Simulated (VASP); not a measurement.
# BP: single point with PBE

BP:

```
B P
1.0
     3.18832    0.00000    0.00000
    -1.59416    2.76116    0.00000
     0.00000    0.00000    5.29007
B P
2 2
Direct
  0.66667 0.33333 0.50041
  0.33333 0.66667 0.00041
  0.66667 0.33333 0.92185
  0.33333 0.66667 0.42185
```

Measurements of this composition are mostly on another form, of space group No. 216.

The cell isn't the ideal one: all P atoms moved +0.250 Å, as atom 3 along Cartesian [0 0 1].

| Property | Result |
| --- | --- |
| Program | VASP 6.6.1 |
| Task | single point |
| Functional | PBE |
| Potentials or basis | VASP PAW PBE potentials, release 64 (B, P) |
| Cutoff | 520 eV |
| k mesh | 12 × 12 × 6 |
| Occupations | gaussian, width 0.05 eV |
| Spin | no spin polarisation |

- Pressure: 5.8 GPa
- Largest force: 2.677 eV/Å
- Band gap on the k mesh: none (metal or under the smearing width)

Forces in eV/Å, atoms in the order of the input:
```
B    0.000  0.000  2.677
B    0.000  0.000  2.677
P    0.000  0.000 -2.677
P    0.000  0.000 -2.677
```

Stress tensor (GPa, compression positive):
```
 9.44  0.00  0.00
 0.00  9.44  0.00
 0.00  0.00 -1.50
```

Levels at points of the mesh, in eV from the Fermi level:
| k point | band 5 | band 6 | band 7 | band 8 | band 9 | band 10 | band 11 | band 12 |
| --- | --- | --- | --- | --- | --- | --- | --- | --- |
| (0.00, 0.00, 0.00) | -3.57 | -1.99 | -1.99 | 0.83 | 0.93 | 1.99 | 2.05 | 2.05 |
| (0.50, 0.00, 0.00) | -6.60 | -5.77 | -4.24 | -3.99 | -0.14 | 2.70 | 4.03 | 5.06 |
| (0.00, 0.00, 0.50) | -2.89 | -2.89 | -2.89 | -2.89 | 2.52 | 2.52 | 3.00 | 3.00 |
| (0.50, 0.00, 0.50) | -5.01 | -5.01 | -3.39 | -3.39 | 0.62 | 0.62 | 1.49 | 1.49 |

It took 18 s on 1 thread of Intel(R) Xeon(R) 6975P-C (Granite Rapids), on a shared host, peak memory 0.17 GiB.

Caveat: forces of over 1 eV/Å show positions far from the minimum, so gaps and moduli don't describe the material at rest.
